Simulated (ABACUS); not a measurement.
# MnAu (P4/mmm) in ABACUS: reference runs, part 2 of 2

ABACUS 3.10.1. The steps go on from the part before.

## (3) Single point, PBE, collinear spin, ferromagnetic start (atoms moved at random, drawn with an rms of 0.05 Å)

INPUT reads:

```
INPUT_PARAMETERS
suffix              MnAu
calculation         scf
basis_type          pw
pseudo_dir          ./
symmetry            1
dft_functional      pbe
ecutwfc             97
pseudo_rcut         10
nspin               2
nbands              23
ks_solver           dav
smearing_method     fd
smearing_sigma      0.00367493
scf_thr             1e-08
scf_nmax            100
mixing_type         broyden
mixing_beta         0.4
cal_force           1
cal_stress          1
kpar                4
```

STRU reads:

```
ATOMIC_SPECIES
Au 196.9666 Au.upf
Mn 54.9380 Mn.upf

LATTICE_CONSTANT
1.8897261246

LATTICE_VECTORS
3.1887250000 0.0000000000 0.0000000000
0.0000000000 3.1887250000 0.0000000000
0.0000000000 0.0000000000 3.3098630000

ATOMIC_POSITIONS
Direct

Au
0.0
1
-0.0184080000 -0.0064360000 0.0100240000 1 1 1 mag 0

Mn
0.0
1
0.4989240000 0.5015910000 0.5034320000 1 1 1 mag 4
```

KPT reads:

```
K_POINTS
0
Gamma
8 8 8 0 0 0
```

Potentials or basis: PseudoDojo NC SR 0.4.1 PBE standard, plane waves.

The run is started by

```
> OMP_NUM_THREADS=1 mpirun -np 4 abacus > log
```

running log:

```text
ABACUS v3.10.1

               Atomic-orbital Based Ab-initio Computation at UStc

 ------------------------------------------------------------------------------------

 READING GENERAL INFORMATION
                           global_out_dir = OUT.MnAu/
                           global_in_card = INPUT
                               pseudo_dir = ./
                              orbital_dir =
                                    DSIZE = 4
                                    GSIZE = 1
[... 5 lines left out ...]

 READING ATOM TYPE 1
                               atom label = Au
                      L=0, number of zeta = 1
                      L=1, number of zeta = 1
                      L=2, number of zeta = 1
             number of atom for this type = 1
               magnetization of element 1 = 0

 READING ATOM TYPE 2
                               atom label = Mn
                      L=0, number of zeta = 1
                      L=1, number of zeta = 1
                      L=2, number of zeta = 1
             number of atom for this type = 1
               magnetization of element 2 = 4

                        TOTAL ATOM NUMBER = 2
DIRECT COORDINATES
    atom                   x                   y                   z     mag                  vx                  vy                  vz
taud_Au1            0.9815920000        0.9935640000        0.0100240000  0.0000        0.0000000000        0.0000000000        0.0000000000
taud_Mn1            0.4989240000        0.5015910000        0.5034320000  4.0000        0.0000000000        0.0000000000        0.0000000000

[... 415 lines left out ...]
 E_Harris       -514.2447669748      -6996.6589975400
 E_band         -36.2980160067       -493.8598437857
 E_one_elec     -189.7315904867      -2581.4307212214
 E_Hartree      111.6261788884       1518.7520788495
 E_xc           -88.7900786977       -1208.0509961574
 E_Ewald        -347.3482819470      -4725.9158249899
 E_entropy(-TS) -0.0007287758        -0.0099155032
 E_descf        0.0000000000         0.0000000000
 E_exx          0.0000000000         0.0000000000
 E_Fermi        1.2567101454         17.0984187113
----------------------------------------------------------

 charge density convergence is achieved
 final etot is -6996.655379 eV
 EFERMI = 17.098418711 eV

 STATE ENERGY(eV) AND OCCUPATIONS    NSPIN == 2
SPIN UP :
 1/65 kpoint (Cartesian) = 0.0000 0.0000 0.0000 (3711 pws)
       1       -89.0140     0.00195312
       2       -64.2626     0.00195312
       3       -40.3441     0.00195312
       4       -40.3337     0.00195312
       5       -40.3327     0.00195312
       6       -33.1466     0.00195312
[... 140 lines left out ...]
      22        24.1222    3.83918e-64
      23        28.4679        0.00000

[... levels at 124 further k points ...]

------------------------------------------------------------------------------------------
 TOTAL-FORCE (eV/Angstrom)
------------------------------------------------------------------------------------------
                       Au1         0.2076159730         0.0970187028        -0.0910060694
                       Mn1        -0.2076159730        -0.0970187028         0.0910060694
------------------------------------------------------------------------------------------

----------------------------------------------------------------
 TOTAL-STRESS (KBAR)
----------------------------------------------------------------
        -5.7937594151         1.0100080087        -0.9683065667
         1.0100080087        -4.8811584662        -0.4532733725
        -0.9683065667        -0.4532733725        -8.7422788549
----------------------------------------------------------------
 TOTAL-PRESSURE: -6.472399 KBAR

 --------------------------------------------
 !FINAL_ETOT_IS -6996.6553790224006661 eV
 --------------------------------------------
```

stdout:

```text
ABACUS
v3.10.1

               Atomic-orbital Based Ab-initio Computation at UStc

[... 39 lines left out ...]
----------------------------------------------------------------
 TOTAL-STRESS (KBAR)
----------------------------------------------------------------
        -5.7937594151         1.0100080087        -0.9683065667
         1.0100080087        -4.8811584662        -0.4532733725
        -0.9683065667        -0.4532733725        -8.7422788549
----------------------------------------------------------------
 TOTAL-PRESSURE: -6.472399 KBAR
```

Results:

```
Free energy            : -6996.6554 eV
Pressure               : -0.6 GPa
Largest force          : 0.247 eV/Å
Band gap on the k mesh : none (metal or under the smearing width)
Net moment             : 4.17 μB per cell
Absolute moment        : 4.33 μB per cell
```

Forces in eV/Å, atoms in the order of the input:
```
Au   0.208  0.097 -0.091
Mn  -0.208 -0.097  0.091
```

Stress tensor (GPa, compression positive):
```
-0.58  0.10 -0.10
 0.10 -0.49 -0.05
-0.10 -0.05 -0.87
```

Levels at points of the mesh, in eV from the Fermi level:
Spin up:
```csv
k point,band 15,band 16,band 17,band 18,band 19,band 20
"(0.00, 0.00, 0.00)",-2.62,-2.45,-1.70,-1.66,-1.65,5.37
"(0.50, 0.00, 0.00)",-3.47,-2.91,-2.79,-2.35,-2.07,-1.34
"(0.00, 0.50, 0.00)",-3.46,-2.89,-2.78,-2.36,-2.06,-1.35
"(0.50, 0.50, 0.00)",-2.34,-2.07,-1.43,-1.42,-0.75,-0.75
"(0.00, 0.00, 0.50)",-3.51,-2.78,-2.76,-2.50,-2.30,-1.64
"(0.50, 0.00, 0.50)",-2.52,-2.13,-1.46,-1.46,-0.97,-0.96
"(0.00, 0.50, 0.50)",-2.52,-2.13,-1.47,-1.46,-0.97,-0.97
"(0.50, 0.50, 0.50)",-3.09,-2.92,-2.14,-2.05,3.08,5.23
```
Spin down:
| k point | band 13 | band 14 | band 15 | band 16 | band 17 | band 18 |
| --- | --- | --- | --- | --- | --- | --- |
| (0.00, 0.00, 0.00) | -3.97 | -3.83 | 0.87 | 1.04 | 1.94 | 1.94 |
| (0.50, 0.00, 0.00) | -3.86 | -3.71 | -1.98 | 0.19 | 0.56 | 0.77 |
| (0.00, 0.50, 0.00) | -3.86 | -3.71 | -1.98 | 0.19 | 0.56 | 0.77 |
| (0.50, 0.50, 0.00) | -2.90 | -1.26 | -0.43 | -0.42 | 1.44 | 1.96 |
| (0.00, 0.00, 0.50) | -4.08 | -3.62 | -2.44 | 0.12 | 0.79 | 0.79 |
| (0.50, 0.00, 0.50) | -3.06 | -1.55 | -0.66 | -0.65 | 1.20 | 1.94 |
| (0.00, 0.50, 0.50) | -3.06 | -1.56 | -0.66 | -0.64 | 1.19 | 1.93 |
| (0.50, 0.50, 0.50) | -2.87 | -1.18 | -1.11 | -1.10 | 2.27 | 2.36 |
